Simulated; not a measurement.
## Na₂Te, one cell by several methods

```
CELL_PARAMETERS angstrom
0.00000 3.65700 3.65700
3.65700 0.00000 3.65700
3.65700 3.65700 0.00000
ATOMIC_POSITIONS crystal
Na 0.25000 0.25000 0.25000
Na 0.75000 0.75000 0.75000
Te 0.00000 0.00000 0.00000
```

Atom numbers follow the list: Na1, Na2, Te3.

The cell is COD entry 1010877, as deposited and not checked against the literature; nothing was relaxed. It differs from other determinations.

No spin–orbit coupling, which matters for the heavy atoms here.

All numbers are computed: DFT, PBE, PAW with the program's default frozen-core files, scalar-relativistic; DFT, PBE, all-electron PAW with datasets made for the crystal, scalar-relativistic; DFT, PBE, all-electron LAPW, scalar-relativistic.

For PAW: a Γ-centred 8×8×8 k mesh, Fermi–Dirac smearing of 0.03 eV, cutoff 420 eV, no spin polarisation. The crystal-made all-electron datasets (AE datasets) take a cutoff of 160 eV at this cell. LAPW targets a basis error of 0.5 meV/atom. The runs share mesh, smearing and spin set-up. Plane-wave (PAW) pressures include the program's estimate of the Pulay term.

Stress and pressure are positive in compression.

Levels count from the top of the valence band.

```
                      quantity     PAW  AE datasets    LAPW
                pressure (GPa)    0.14         0.15    0.15
                 band gap (eV)   2.049        2.049   2.049
highest filled level at Γ (eV)   0.000        0.000   0.000
  lowest empty level at Γ (eV)   2.049        2.049   2.049
highest filled level at K (eV)  -0.463       -0.462  -0.462
  lowest empty level at K (eV)   3.636        3.636   3.636
highest filled level at X (eV)  -0.588       -0.587  -0.587
  lowest empty level at X (eV)   3.062        3.061   3.062
```

PAW's pressure differs from the LAPW value by about 0.01 GPa or less. Datasets made for the crystal and LAPW share parts of one code, so their agreement isn't an independent check.

Timing: 3 timed runs behind this (inputs of 3 atoms) needed 4.9 to 12 s of wall time each, on one thread (processor not recorded). The program was a development build.
